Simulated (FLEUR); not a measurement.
# ScS (Fm-3m) in FLEUR: notebook

Runs on ScS. Level: PBE. Tasks: single point.

All numbers are computed with FLEUR MaX-R8.1 (later development tree); they aren't measurements. Logs are shortened: lines on timing, memory, paths and dates and some standing lists are left out, and cuts for length are marked.

## (1) The crystal as given

The structure is cubic, space group Fm-3m (No. 225). Conventional cell: a = 5.166 Å, b = 5.166 Å, c = 5.166 Å, α = 90.00°, β = 90.00°, γ = 90.00°. Around Sc (site symmetry m-3m) lie 6 S at 2.58 Å. Around S (site symmetry m-3m) lie 6 Sc at 2.58 Å.

## (2) Single point, PBE

File inp.xml:

```xml
<?xml version="1.0" encoding="UTF-8" standalone="no"?>
<fleurInput fleurInputVersion="0.39">
   <comment>
      ScS                                                                                                 
   </comment>
   <calculationSetup>
      <cutoffs Kmax="4.03" Gmax="12.5" GmaxXC="12.5" numbands="0"/>
      <scfLoop itmax="60" minDistance="0.00001" maxIterBroyd="15" imix="Anderson" alpha="0.05" precondParam="0.0" spinf="2.0" sdNocoIR="T"/>
      <coreElectrons ctail="T" frcor="F" kcrel="0" coretail_lmax="0"/>
      <xcFunctional name="pbe" relativisticCorrections="F"/>
      <magnetism jspins="1"/>
      <soc l_soc="F" theta="0.0" phi="0.0" spav="F"/>
      <expertModes spex="0" secvar="F"/>
      <geometryOptimization l_f="T" forcealpha="1.0" forcemix="BFGS" epsdisp="0.0005" epsforce="0.0002"/>
      <ldaU l_linMix="F" mixParam="0.05" spinf="1.0"/>
   </calculationSetup>
   <cell>
      <bzIntegration valenceElectrons="17.0" mode="hist" fermiSmearingEnergy="0.00183747">
         <kPointListSelection listName="default-1"/>
         <!-- k-points included here -->
         <xi:include xmlns:xi="http://www.w3.org/2001/XInclude" href="kpts.xml"> </xi:include>
      </bzIntegration>
      <!-- symmetry operations included here -->
      <xi:include xmlns:xi="http://www.w3.org/2001/XInclude" href="sym.xml"> </xi:include>
      <bulkLattice scale="1.0">
         <bravaisMatrix>
            <row-1>    0.0000000000000000     4.8811625798418001     4.8811625798418001</row-1>
            <row-2>    4.8811625798418001     0.0000000000000000     4.8811625798418001</row-2>
            <row-3>    4.8811625798418001     4.8811625798418001     0.0000000000000000</row-3>
         </bravaisMatrix>
      </bulkLattice>
   </cell>
   <atomSpecies>
      <species name="Scandium (Sc)" element="Sc" atomicNumber="21">
         <mtSphere radius="2.33" gridPoints="793" logIncrement="0.015"/>
         <atomicCutoffs lmax="10" lnonsphr="8"/>
         <electronConfig flipSpins="F">
            <coreConfig>(1s1/2) (2s1/2) (2p1/2) (2p3/2)</coreConfig>
            <valenceConfig>(3s1/2) (3p1/2) (3p3/2) (4s1/2) (3d3/2) (3d5/2)</valenceConfig>
            <stateOccupation state="(3d3/2)" spinUp="0.200000" spinDown="0.200000"/>
            <stateOccupation state="(3d5/2)" spinUp="0.300000" spinDown="0.300000"/>
         </electronConfig>
         <energyParameters s="4" p="4" d="3" f="4"/>
         <lo type="SCLO" l="0" n="3" eDeriv="0"/>
         <lo type="SCLO" l="1" n="3" eDeriv="0"/>
         <lo type="SCLO" l="1" n="3" eDeriv="1"/>
         <lo type="SCLO" l="2" n="3" eDeriv="2"/>
         <lo type="SCLO" l="3" n="4" eDeriv="2"/>
      </species>
      <species name="Sulfur (S)" element="S" atomicNumber="16">
         <mtSphere radius="2.06" gridPoints="701" logIncrement="0.017"/>
         <atomicCutoffs lmax="8" lnonsphr="6"/>
         <electronConfig flipSpins="F">
            <coreConfig>(1s1/2) (2s1/2) (2p1/2) (2p3/2)</coreConfig>
            <valenceConfig>(3s1/2) (3p1/2) (3p3/2)</valenceConfig>
            <stateOccupation state="(3p1/2)" spinUp="0.666667" spinDown="0.666667"/>
            <stateOccupation state="(3p3/2)" spinUp="1.333333" spinDown="1.333333"/>
         </electronConfig>
         <energyParameters s="3" p="3" d="3" f="4"/>
         <lo type="SCLO" l="0" n="3" eDeriv="2"/>
         <lo type="SCLO" l="1" n="3" eDeriv="2"/>
         <lo type="SCLO" l="2" n="3" eDeriv="2"/>
         <lo type="SCLO" l="3" n="4" eDeriv="2"/>
      </species>
   </atomSpecies>
   <atomGroups>
      <atomGroup species="Scandium (Sc)">
         <relPos label="                   1">1.000/2.000 1.000/2.000 1.000/2.000</relPos>
         <force calculate="T" relaxXYZ="TTT"/>
      </atomGroup>
      <atomGroup species="Sulfur (S)">
         <relPos label="                   2">.0000000000 .0000000000 .0000000000</relPos>
         <force calculate="T" relaxXYZ="TTT"/>
      </atomGroup>
   </atomGroups>
   <output dos="F" band="F" slice="F">
      <checks vchk="F" cdinf="F"/>
      <bandDOS minEnergy="-.5*Htr" maxEnergy="0.5*Htr" sigma="0.015" storeEVData="T"/>
      <vacuumDOS vacdos="F" integ="F" star="F" nstars="0" locx1="0.0" locy1="0.0" locx2="0.0" locy2="0.0" nstm="0" tworkf="0.0"/>
      <unfoldingBand unfoldBand="F" supercellX="1" supercellY="1" supercellZ="1"/>
      <plotting iplot="0" polar="F">
         <plot TwoD="T" vec1="  1.0  0.0  0.0" vec2="  0.0  1.0  0.0" vec3="  0.0  0.0  1.0" zero="  0.0  0.0  0.0" file="plot"/>
      </plotting>
      <chargeDensitySlicing numkpt="0" minEigenval="0.0" maxEigenval="0.0" nnne="0" pallst="F"/>
      <specialOutput eonly="F"/>
      <moessbauerParams electricFieldGradient="T" isomerShift="T" coreHyperfine="T" valenceHyperfine="T"/>
      <magneticCircularDichroism mcd="F" energyLo="-10.0" energyUp="0.0"/>
   </output>
  <!-- We include the file relax.xml here to enable relaxations (see documentation) -->
  <xi:include xmlns:xi="http://www.w3.org/2001/XInclude" href="relax.xml"> <xi:fallback/> </xi:include>
</fleurInput>
```

File crystal.txt:

```
ScS
&input cartesian=F /
0.0000000000  2.5830000000  2.5830000000
2.5830000000  0.0000000000  2.5830000000
2.5830000000  2.5830000000  0.0000000000
1.8897261246
1.0 1.0 1.0

2
21 0.5000000000  0.5000000000  0.5000000000
16 0.0000000000  0.0000000000  0.0000000000

&kpt div1=9 div2=9 div3=9 gamma=T /
```

Potentials or basis: all-electron, FLAPW.

Started as:

```console
$ inpgen -f crystal.txt -profile fastHighL
$ # inp.xml edited to the form shown
$ fleur_MPI
```

Log:

```text
Welcome to FLEUR        (www.flapw.de)
      MaX-Release 8.1          (www.max-centre.eu)

 ========== k-point set info ==========
 Selected k-point list: default-1
 k-point list type: mesh
 9 x 9 x 9
 Number of k points: 35

 ------------Calculation Setup---------------------------
 Number of MPI-tasks      :            1
 Number of PE/node        :            1
 Number of OMP-threads    :            1
 Most efficient MPI parallelization for:
           1           5           7          35
 Additional eigenvalue parallelization possible
 Number of basis functions:          341
 Approximate size of matrices (H+S) per k-point:         0.002 GB
 --------------------------------------------------------
 Iteration:     1   Distance:       5.64803336 me/bohr^3
 Iteration:     2   Distance:       5.03103364 me/bohr^3
 Iteration:     3   Distance:       2.41244037 me/bohr^3
 Iteration:     4   Distance:       1.72024902 me/bohr^3
 Iteration:     5   Distance:       0.51252247 me/bohr^3
 Iteration:     6   Distance:       0.18487687 me/bohr^3
 Iteration:     7   Distance:       0.11238915 me/bohr^3
 Iteration:     8   Distance:       0.02081662 me/bohr^3
 Iteration:     9   Distance:       0.01062931 me/bohr^3
 Iteration:    10   Distance:       0.00366522 me/bohr^3
 Iteration:    11   Distance:       0.00065578 me/bohr^3
 Iteration:    12   Distance:       0.00016291 me/bohr^3
 Iteration:    13   Distance:       0.00000888 me/bohr^3

 ********************************************************************
 Run finished successfully
 Stop message:
   Structural relaxation: Done
 ********************************************************************
```

out.xml (last iteration):

```text
<iteration numberForCurrentRun="   14" overallNumber="   14">
         <energyParameters units="Htr">
            <atomicEP atomType="1" spin="1" branch="4s" branchLowest="-1.42" branchHighest="2.65" value="0.2318189573"/>
            <atomicEP atomType="1" spin="1" branch="4p" branchLowest="-0.59" branchHighest="3.13" value="0.3377426057"/>
            <atomicEP atomType="1" spin="1" branch="3d" branchLowest="-9.99" branchHighest="0.71" value="0.3610525493"/>
            <atomicEP atomType="1" spin="1" branch="4f" branchLowest="-9.99" branchHighest="3.21" value="0.6102857156"/>
            <loAtomicEP atomType="1" spin="1" branch="3s" branchLowest="-16.88" branchHighest="-1.42" value="-1.4734731524"/>
            <loAtomicEP atomType="1" spin="1" branch="3p" branchLowest="-13.71" branchHighest="-0.59" value="-0.6902889964"/>
            <loAtomicEP atomType="1" spin="1" branch="3p" branchLowest="-13.71" branchHighest="-0.59" value="-0.6902889964"/>
            <loAtomicEP atomType="1" spin="1" branch="3d" branchLowest="-9.99" branchHighest="0.71" value="0.3608434431"/>
            <loAtomicEP atomType="1" spin="1" branch="4f" branchLowest="-9.99" branchHighest="3.21" value="0.6102885953"/>
            <atomicEP atomType="2" spin="1" branch="3s" branchLowest="-7.23" branchHighest="0.63" value="-0.2024279650"/>
            <atomicEP atomType="2" spin="1" branch="3p" branchLowest="-5.20" branchHighest="1.20" value="0.0939981488"/>
            <atomicEP atomType="2" spin="1" branch="3d" branchLowest="-9.99" branchHighest="1.88" value="0.3465207760"/>
            <atomicEP atomType="2" spin="1" branch="4f" branchLowest="-9.99" branchHighest="4.36" value="0.5170315417"/>
            <loAtomicEP atomType="2" spin="1" branch="3s" branchLowest="-7.23" branchHighest="0.63" value="-0.2024279650"/>
            <loAtomicEP atomType="2" spin="1" branch="3p" branchLowest="-5.20" branchHighest="1.20" value="0.0934851372"/>
            <loAtomicEP atomType="2" spin="1" branch="3d" branchLowest="-9.99" branchHighest="1.88" value="0.3465185958"/>
            <loAtomicEP atomType="2" spin="1" branch="4f" branchLowest="-9.99" branchHighest="4.36" value="0.5170337717"/>
         </energyParameters>
         <eigenvalues>
            <eigenvaluesAt spin="1" ikpt="1" k_x="0.00000000" k_y="0.00000000" k_z="0.00000000">
                      -1.4740419794       -0.6878642041       -0.6878642041       -0.6878642041       -0.1991896098
                       0.2642687086        0.2642687086        0.2642687086        0.3628500407        0.3628500407
                       0.3628500407        0.3814096113        0.3814096113        0.4725158680
            </eigenvaluesAt>
            <eigenvaluesAt spin="1" ikpt="2" k_x="0.00000000" k_y="0.00000000" k_z="0.11111111">
                      -1.4739672118       -0.6887415671       -0.6879425150       -0.6879425150       -0.1940938812
                       0.2343892774        0.2493009360        0.2493009360        0.3707061530        0.3707061530
                       0.3713271208        0.4020427215        0.4020427215        0.4963404539
            </eigenvaluesAt>
            <eigenvaluesAt spin="1" ikpt="3" k_x="0.00000000" k_y="0.00000000" k_z="0.22222222">
[... 39 lines left out ...]
               <shell n="1" l="0" isomerShift="6626.48439"/>
               <shell n="2" l="0" isomerShift="572.65406"/>
               <shell n="2" l="1" isomerShift="1.90735"/>
            </coreIsomerShift>
            <coreIsomerShift atomType="2" isTotal="2932.39794">
               <shell n="1" l="0" isomerShift="2724.46399"/>
               <shell n="2" l="0" isomerShift="207.57351"/>
               <shell n="2" l="1" isomerShift="0.36045"/>
            </coreIsomerShift>
            <isomerShift atomType="1" nucleusRadius="0.0000840" averageDensity="7279.21784"/>
            <isomerShift atomType="2" nucleusRadius="0.0000750" averageDensity="2950.56068"/>
            <electricFieldGradient atomType="1" VXX="0.00000" VYY="0.00000" VZZ="0.00000" asymParam="0.00000">
            </electricFieldGradient>
            <electricFieldGradient atomType="2" VXX="0.00000" VYY="0.00000" VZZ="0.00000" asymParam="0.00000">
            </electricFieldGradient>
         </moessbauerParams>
         <totalEnergy                                    value="    -1163.5651073377" units="Htr">
            <sumOfEigenvalues                            value="     -665.4641426959">
               <coreElectrons value="-659.4749549509"/>
               <valenceElectrons value="-5.9891877449"/>
            </sumOfEigenvalues>
            <densityCoulombPotentialIntegral value="-1753.4998169326"/>
            <densityEffectivePotentialIntegral value="-1837.4404377265"/>
            <chargeDenXCDenIntegral value="-64.8605914230"/>
            <FockExchangeEnergyValence value="0.0000000000"/>
            <FockExchangeEnergyCore value="0.0000000000"/>
            <atomTypeDependentContributions atomType="1">
               <electronNucleiInteractionDifferentMTs value="902.9497817062"/>
               <MadelungTerm value="-10.7448868598"/>
            </atomTypeDependentContributions>
            <atomTypeDependentContributions atomType="2">
               <electronNucleiInteractionDifferentMTs value="471.5306860754"/>
               <MadelungTerm value="-8.7055478375"/>
            </atomTypeDependentContributions>
            <tkbTimesEntropy value="0.0003112503"/>
            <freeEnergy value="-1163.5654185880"/>
            <extrapolationTo0K value="-1163.5652629628"/>
         </totalEnergy>
         <totalForcesOnRepresentativeAtoms units="Htr/bohr">
            <forceTotal atomType="1" x="4.881163" y="4.881163" z="4.881163" F_x="0.00000000" F_y="0.00000000" F_z="0.00000000"/>
            <forceTotal atomType="2" x="0.000000" y="0.000000" z="0.000000" F_x="0.00000000" F_y="0.00000000" F_z="0.00000000"/>
         </totalForcesOnRepresentativeAtoms>
      </iteration>
```

It took 36 s on 1 thread of Arm Neoverse V1, shared host; peak memory 0.06 GiB.

Results:

```
Free energy                                           : -31662.2280 eV
Band gap on the k mesh                                : none (metal or under the smearing width)
Valence electrons inside the program's atomic spheres : Sc 9.11; S 4.23 (radii Sc 2.33, S 2.06 bohr)
```

Levels at points of the mesh, in eV from the Fermi level:
```tsv
k point	band 7	band 8	band 9	band 10	band 11	band 12
(0.00, 0.00, 0.00)	-3.00	-3.00	-0.32	-0.32	-0.32	0.19
```

Core levels (eV from the Fermi level):
```
atom                                                   levels
1 Sc  1s1/2 -4391.8, 2s1/2 -469.5, 2p1/2 -386.5, 2p3/2 -381.8
 2 S  1s1/2 -2400.8, 2s1/2 -207.0, 2p1/2 -152.6, 2p3/2 -151.3
```

## (3) Single point, PBE (atoms moved at random, drawn with an rms of 0.05 Å)

Edit inp.xml of step 2 so:

```diff
@@ -34,4 +34,4 @@
       <species name="Scandium (Sc)" element="Sc" atomicNumber="21">
-         <mtSphere radius="2.33" gridPoints="793" logIncrement="0.015"/>
-         <atomicCutoffs lmax="10" lnonsphr="8"/>
+         <mtSphere radius="2.33" gridPoints="777" logIncrement="0.015"/>
+         <atomicCutoffs lmax="9" lnonsphr="7"/>
          <electronConfig flipSpins="F">
@@ -50,3 +50,3 @@
       <species name="Sulfur (S)" element="S" atomicNumber="16">
-         <mtSphere radius="2.06" gridPoints="701" logIncrement="0.017"/>
+         <mtSphere radius="2.06" gridPoints="685" logIncrement="0.017"/>
          <atomicCutoffs lmax="8" lnonsphr="6"/>
@@ -67,3 +67,3 @@
       <atomGroup species="Scandium (Sc)">
-         <relPos label="                   1">1.000/2.000 1.000/2.000 1.000/2.000</relPos>
+         <relPos label="                   1">.4977800000 -.4976690000 -.4849710000</relPos>
          <force calculate="T" relaxXYZ="TTT"/>
@@ -71,3 +71,3 @@
       <atomGroup species="Sulfur (S)">
-         <relPos label="                   2">.0000000000 .0000000000 .0000000000</relPos>
+         <relPos label="                   2">-.0024140000 .0067770000 -.0065100000</relPos>
          <force calculate="T" relaxXYZ="TTT"/>
```

Edit crystal.txt of step 2 so:

```diff
@@ -9,4 +9,4 @@
 2
-21 0.5000000000  0.5000000000  0.5000000000
-16 0.0000000000  0.0000000000  0.0000000000
+21 0.4977800000  0.5023310000  0.5150290000
+16 -0.0024140000  0.0067770000  -0.0065100000
```

Potentials or basis: all-electron, FLAPW.

Started as:

```console
$ inpgen -f crystal.txt -profile fastHighL
$ # inp.xml edited to the form shown
$ fleur_MPI
```

Wall time 15 min (1 thread of Arm Neoverse V1, shared host); peak memory 0.18 GiB.

It converged, with:

```
Free energy                                           : -31662.2091 eV
Largest force                                         : 0.520 eV/Å
Band gap on the k mesh                                : none (metal or under the smearing width)
Valence electrons inside the program's atomic spheres : Sc 9.11; S 4.23 (radii Sc 2.33, S 2.06 bohr)
```

Forces in eV/Å, atoms in the order of the input:
```
Sc  -0.316 -0.404  0.078
S    0.316  0.405 -0.078
```

Levels at points of the mesh, in eV from the Fermi level:
```tsv
k point	band 5	band 6	band 7	band 8	band 9	band 10	band 11	band 12
(0.00, 0.00, 0.00)	-15.60	-3.03	-3.02	-3.02	-0.31	-0.28	-0.26	0.22
```

Core levels (eV from the Fermi level):
| atom | levels |
| --- | --- |
| 1 Sc | 1s1/2 -4391.8, 2s1/2 -469.4, 2p1/2 -386.5, 2p3/2 -381.8 |
| 2 S | 1s1/2 -2400.8, 2s1/2 -207.0, 2p1/2 -152.6, 2p3/2 -151.3 |
